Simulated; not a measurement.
Crystal: Ti.

```
Ti
1.0
     2.95000    0.00000    0.00000
    -1.47500    2.55477    0.00000
     0.00000    0.00000    4.68000
Ti
2
Cartesian
  1.4750 0.8516 3.5100
  0.0000 1.7032 1.1700
```

Base run:

| Property | Result |
| --- | --- |
| Program | unnamed code |
| Functional | revPBE |
| Potentials or basis | all-electron LAPW, scalar-relativistic |
| Cutoff | 220 eV (chosen from the basis error) |
| Basis error allowed | 0.001 eV/atom |
| k mesh | 10 × 10 × 6 |
| Occupations | fermi-dirac, width 0.05 eV |
| Spin | no spin polarisation |

Its results: pressure 0.8 GPa.

Problem. The run is repeated on the same cell with these changes: functional from revPBE to r2SCAN. What comes out?

Solution. Pressure -2.1 GPa.

Time and hardware: of two timed runs behind this (inputs of 2 atoms), the shorter took 3 s of wall time and the longer 3.3 s, on one thread of AMD EPYC 9R45 (Zen 5). The hosts were shared with other jobs. The program was a development build.
